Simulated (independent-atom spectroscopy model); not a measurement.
# X-ray fluorescence of Li₂CdSnS₄

Material: Li₂CdSnS₄, density 3.446 g/cm³ (from a cell in the Crystallography Open Database). Calculated with the Sherman equation for a thick sample under monochromatic light: primary fluorescence only, ideal detector. Only a fixed set of main lines is modelled (Kα, Kβ; from Sc Lℓ, Lη, Lα, Lβ1-4,6,15, Lγ1-3; from Gd Mα and Mβ, which are rough), and Siegbahn partners within 80 eV are merged at their weighted mean. Lines under 1 keV or 0.3 % are left out.

Input settings:

```yaml
task: "xrf"
elements: ["Li", "Cd", "Sn", "S"]
counts: [2, 1, 1, 4]
density: 3.446   # g/cm^3
photon_energy: 20.216   # keV
incidence_angle: 60   # deg
take_off_angle: 40   # deg
```

Conditions: 20.216 keV photons, incidence 60°, take-off 40° from the surface.

```tsv
energy (keV)	assignment	relative intensity	depth (μm)
2.307	S Kα1,2	69.0	2.4
2.464	S Kβ1,3	5.0	2.8
2.767	Cd Lℓ	1.9	1.9
2.957	Cd Lη	0.66	2.2
3.045	Sn Lℓ	2.8	2.3
3.133	Cd Lα1,2	66.8	2.5
3.272	Sn Lη	1.2	2.8
3.317	Cd Lβ1	29.8	2.9
3.389	Cd Lβ3,4	18.6	3.0
3.430	Cd Lβ6	0.61	3.1
3.443	Sn Lα1,2	100.0	3.2
3.528	Cd Lβ2,15	9.1	3.4
3.663	Sn Lβ1	37.8	2.6
3.718	Cd Lγ1	2.9	2.7
3.734	Sn Lβ3,4	31.5	2.3
3.792	Sn Lβ6	0.58	2.4
3.905	Sn Lβ2,15	9.7	2.6
3.951	Cd Lγ2,3	2.4	2.1
4.132	Sn Lγ1	3.9	2.2
4.376	Sn Lγ2,3	6.0	2.3
```

The depth is the 1/e sampling depth of each line in this geometry.

No peak is listed for Li: its lines are not excited, lie outside the range or fall under the cut.
